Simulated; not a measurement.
ZrSe3:

```
Zr Se
1.0
     5.41090    0.00000    0.00000
     0.00000    3.74880    0.00000
    -1.22942    0.00000    9.36363
Zr Se
2 6
Direct
  0.71500 0.75000 0.34400
  0.28500 0.25000 0.65600
  0.11200 0.75000 0.83100
  0.88800 0.25000 0.16900
  0.54400 0.75000 0.82600
  0.45600 0.25000 0.17400
  0.23800 0.75000 0.44600
  0.76200 0.25000 0.55400
```

Base run:

| Property | Result |
| --- | --- |
| Program | unnamed code |
| Functional | PBEsol |
| Potentials or basis | built-in PAW |
| Cutoff | 420 eV (not typed: the program's choice for these potentials) |
| k mesh | 5 × 7 × 3 |
| Occupations | fermi-dirac, width 0.05 eV |
| Spin | no spin polarisation |
| Hubbard terms | Zr d U = 6 eV |

Its results: band gap on the k mesh 0.75 eV, indirect (least direct gap 1.00 eV); pressure 3.4 GPa; largest force 0.528 eV/Å.

Problem. The run is repeated on the same cell with these changes: hubbard terms from Zr d U = 6 eV to Zr d U = 3 eV. What comes out?

Solution. Band gap on the k mesh 0.66 eV, indirect (least direct gap 0.92 eV); pressure 1.3 GPa; largest force 0.368 eV/Å.

Caveats: the k mesh misses the band edges, so the gap on the mesh is wider than the one along the path; this functional lacks dispersion, which binds the layers, so the pressure and a relaxed spacing across them are unreliable; the PAW data sets come from PBE, with cores solved anew for the run's functional, which leaves a small shift of forces and pressure.

Of two timed runs behind this (PBEsol+U band structure; inputs of 8 atoms), the shorter needed 26 s of wall time and the longer 27 s, on 4 threads of Arm Neoverse V1. Launch command: `dft run input.yaml --threads 4 --pin off --max-ram 11264MiB --backend cpu --events-out ev --progress --plain --runs-dir out`. The hosts were shared with other jobs. The program was a development build.
